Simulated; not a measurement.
## Two runs on Cs2PdC2

The cell is COD entry 1526416, as deposited and not checked against the literature; nothing was relaxed.

First run: DFT, PBE, all-electron PAW with datasets made for the crystal, scalar-relativistic.

Command: `dft run input.yaml --threads 2 --pin off --max-ram 6144MiB --backend cpu --events-out ev --progress --plain --runs-dir out` The run took 75 s on 2 threads of Arm Neoverse V1 (shared host).

```yaml
crystal:
  lattice:
    - [5.6235998005, 0.0, 0.0]
    - [-2.8117999003, 4.870180288, 0.0]
    - [0.0, 0.0, 5.2976]
  atoms:
    - { symbol: Cs, position: [0.3333333333, 0.6666666667, 0.2736] }
    - { symbol: Cs, position: [0.6666666667, 0.3333333333, 0.7264] }
    - { symbol: Pd, position: [0.0, 0.0, 0.0] }
    - { symbol: C, position: [0.0, 0.0, 0.3811] }
    - { symbol: C, position: [0.0, 0.0, 0.6189] }
kpoints:
  mp_grid: { grid: [6, 6, 5] }
  band_path:
    path:
      - [0.0, 0.0, 0.0]
      - [0.5, 0.0, 0.0]
      - [0.3333333333, 0.3333333333, 0.0]
      - [0.0, 0.0, 0.0]
      - [0.0, 0.0, 0.5]
      - [0.5, 0.0, 0.5]
      - [0.3333333333, 0.3333333333, 0.5]
      - [0.0, 0.0, 0.5]
      - [0.5, 0.0, 0.5]
    npoints: 8
scf:
  occupations: { method: fermi_dirac, width: 0.08 }
hamiltonian:
  xc: pbe
  pseudopotentials: { kind: all_electron, datasets: crystal }
output:
  forces: true
  stress: true
  eigenvalues: true
  efg: { contact_densities: true }
```

Result: converged; pressure 1.12 GPa; largest force 0.732 eV/Å; gap on the k mesh 2.16 eV (the mesh can miss the band edges); 11 SCF iterations.

No spin–orbit coupling, which matters for the heavy atoms here.

A second input differs as follows:

```diff
@@ -11,5 +11,5 @@
     - { symbol: C, position: [0.0, 0.0, 0.6189] }
 kpoints:
-  mp_grid: { grid: [6, 6, 5] }
+  mp_grid: { grid: [0, 6, 5] }
   band_path:
     path:
@@ -26,4 +26,5 @@
 scf:
   occupations: { method: fermi_dirac, width: 0.08 }
+  max_iter: 60
 hamiltonian:
   xc: pbe
```

Q: What is wrong with it, and what does the program do?

A: The fault is a mesh with a zero or a mesh and a spacing. The run refused before any iteration. The log ends:
```
Error: invalid value for `kpoints.mp_grid.grid`: each dimension must be in 1..=255
```
